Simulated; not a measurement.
# FeGe (P6/mmm): notebook, part 2 of 2

The steps go on from the part before.

### 4 Band structure, r2SCAN, collinear spin, ferromagnetic start

File input.yaml:

```yaml
crystal:
  lattice:
    - [4.9976023358, 0.0, 0.0]
    - [-2.4988011679, 4.3280505808, 0.0]
    - [0.0, 0.0, 4.11576135]
  atoms:
    - { symbol: Ge, position: [0.6666666667, 0.3333333333, 0.5] }
    - { symbol: Ge, position: [0.3333333333, 0.6666666667, 0.5] }
    - { symbol: Ge, position: [0.0, 0.0, 0.0] }
    - { symbol: Fe, position: [0.0, 0.5, 0.0], spin: 3.0 }
    - { symbol: Fe, position: [0.5, 0.5, 0.0], spin: 3.0 }
    - { symbol: Fe, position: [0.5, 0.0, 0.0], spin: 3.0 }
kpoints:
  mp_grid: { grid: [6, 6, 7] }
  band_path:
    path:
      - [0.0, 0.0, 0.0]
      - [0.5, 0.0, 0.0]
      - [0.3333333333, 0.3333333333, 0.0]
      - [0.0, 0.0, 0.0]
      - [0.0, 0.0, 0.5]
      - [0.5, 0.0, 0.5]
      - [0.3333333333, 0.3333333333, 0.5]
      - [0.0, 0.0, 0.5]
    npoints: 12
scf:
  occupations: { method: fermi_dirac, width: 0.05 }
hamiltonian:
  xc: r2scan
  pseudopotentials: { kind: all_electron, lapw: { basis_error: 0.002 } }
magnetization:
  spin_polarized: true
output:
  forces: true
  stress: true
  eigenvalues: true
```

Potentials or basis: all-electron LAPW, scalar-relativistic.

Run with:

```
$ dft run input.yaml --threads 4 --pin off --max-ram 14336MiB --backend cpu --events-out ev --progress --plain --runs-dir out
```

Log:

```text
[... 90 lines left out ...]
  k-point 2 ↑: bands = ["-153.5065", "-153.5064", "-153.4883", "-98.9458", "-98.8874", "-98.8874", "-98.8864", "-98.8864", "-98.7735", "-98.7734", "-98.7723", "-98.7723", "-76.9110", "-76.8691", "-76.8691", "-41.8006", "-41.7288", "-41.7288", "-41.5790", "-41.5760", "-41.5368", "-41.5368", "-41.4871", "-41.4871", "-10.1144", "-10.1104", "-10.1104", "-10.0731", "-10.0731", "-10.0495", "-10.0495", "-10.0466", "-10.0466", "-10.0263", "-10.0101", "-10.0101", "-9.9751", "-9.9603", "-9.9603", "3.1864", "5.9621", "7.7668", "9.0025", "10.8009", "10.8009", "11.1733", "11.1733", "11.4611", "11.6628", "11.6628", "11.6855", "12.8686", "12.8686", "12.9499", "12.9805", "12.9805", "13.0478", "13.0478", "14.6144", "14.7135", "14.7135", "14.8649", "16.5769", "16.6568", "18.7977", "18.7977", "20.5463", "20.5463", "21.5286", "25.8764", "26.5772", "26.5772", "27.9116", "29.2283"]
  k-point 27 ↓: bands = ["-153.5135", "-153.5135", "-153.4978", "-98.9478", "-98.8913", "-98.8907", "-98.8907", "-98.8902", "-98.7883", "-98.7883", "-98.7866", "-98.7866", "-73.2694", "-73.2694", "-73.2446", "-38.1095", "-38.0934", "-38.0934", "-38.0881", "-38.0881", "-38.0643", "-37.9938", "-37.9938", "-37.8797", "-10.1474", "-10.1106", "-10.1025", "-10.1025", "-10.0687", "-10.0639", "-10.0639", "-10.0448", "-10.0448", "-10.0342", "-10.0197", "-10.0087", "-10.0087", "-9.9815", "-9.9815", "5.6060", "5.6060", "5.9468", "9.0153", "9.0153", "9.8823", "12.4487", "12.4487", "13.5649", "13.6059", "13.6059", "14.3825", "14.3825", "14.7241", "15.2401", "15.2401", "15.7907", "16.1521", "16.2677", "16.2677", "17.1991", "17.4003", "19.0450", "19.0450", "20.1602", "20.1602", "20.8179", "22.5432", "25.3160", "25.3160", "25.4546", "26.0850", "26.0850", "28.0628", "28.0628"]
```

Wall time 2.7 min (4 threads of Intel Xeon at 2.50GHz (Skylake/Cascade Lake), shared host); peak memory 1.4 GiB.

Results:

- Free energy: -275300.1045 eV
- Pressure: -0.8 GPa
- Band gap along the path: none (metal or under the smearing width)
- Net moment: 6.63 μB per cell
- Absolute moment: 7.80 μB per cell
- Site moments: Ge -0.08, -0.13; Fe +2.39 μB

Levels at the corners of the path, in eV from the Fermi level:
Spin up:
| point | band 56 | band 57 | band 58 | band 59 | band 60 | band 61 | band 62 | band 63 | band 64 | band 65 |
| --- | --- | --- | --- | --- | --- | --- | --- | --- | --- | --- |
| Γ | -2.53 | -2.47 | -2.47 | -1.07 | -0.88 | 0.46 | 0.46 | 2.75 | 2.91 | 4.35 |
| M | -2.48 | -2.40 | -0.47 | -0.18 | 0.62 | 0.90 | 1.28 | 2.55 | 3.25 | 3.60 |
| K | -2.76 | -2.19 | -0.03 | 0.32 | 0.32 | 0.82 | 0.82 | 1.63 | 2.53 | 2.53 |
| Γ | -2.53 | -2.47 | -2.47 | -1.07 | -0.88 | 0.46 | 0.46 | 2.75 | 2.91 | 4.35 |
| A | -2.43 | -2.33 | -2.33 | -2.06 | -2.06 | -0.90 | -0.88 | -0.37 | 0.15 | 2.67 |
| L | -2.53 | -2.53 | -2.37 | -2.10 | -1.90 | -0.57 | 0.25 | 3.09 | 4.27 | 5.11 |
| H | -2.61 | -2.49 | -2.49 | -2.18 | -2.11 | 0.99 | 2.43 | 2.43 | 2.87 | 2.87 |
| A | -2.43 | -2.33 | -2.33 | -2.06 | -2.06 | -0.90 | -0.88 | -0.37 | 0.15 | 2.67 |
Spin down:
| point | band 50 | band 51 | band 52 | band 53 | band 54 | band 55 | band 56 | band 57 | band 58 | band 59 |
| --- | --- | --- | --- | --- | --- | --- | --- | --- | --- | --- |
| Γ | -2.24 | -2.24 | -0.96 | -0.96 | 1.11 | 1.14 | 1.14 | 1.55 | 1.55 | 1.65 |
| M | -2.00 | -1.79 | -1.52 | -0.30 | 0.24 | 0.30 | 0.86 | 1.46 | 1.72 | 2.07 |
| K | -2.10 | -2.07 | -0.56 | -0.56 | 0.03 | 0.03 | 1.18 | 1.39 | 1.85 | 1.85 |
| Γ | -2.24 | -2.24 | -0.96 | -0.96 | 1.11 | 1.14 | 1.14 | 1.55 | 1.55 | 1.65 |
| A | -2.39 | -2.36 | -2.36 | -2.07 | -0.42 | -0.42 | -0.35 | 1.05 | 1.20 | 1.20 |
| L | -1.36 | -1.24 | -0.88 | -0.44 | -0.41 | -0.36 | 0.17 | 0.55 | 0.89 | 1.12 |
| H | -1.86 | -1.17 | -1.17 | -0.44 | -0.25 | -0.25 | -0.03 | 0.63 | 0.74 | 0.74 |
| A | -2.39 | -2.36 | -2.36 | -2.07 | -0.42 | -0.42 | -0.35 | 1.05 | 1.20 | 1.20 |

### 5 The runs side by side

```csv
level,pressure (GPa),moment (μB)
PBEsol,-10.2,4.27
LDA,-14.7,4.06
r2SCAN,-0.8,6.63
```

Alike in all rows: task band structure; potentials or basis all-electron LAPW, scalar-relativistic; spin collinear, ferromagnetic start; cell as given; k mesh 6 × 6 × 7; cutoff (eV) 280; smearing fermi-dirac 0.05 eV; basis error allowed 0.002 eV/atom.

The pressure there spans -14.7 GPa (LDA) to -0.8 GPa (r2SCAN); a positive pressure means that this level wants a larger cell, a negative one a smaller.

Compare energies only between runs with the same functional and basis.
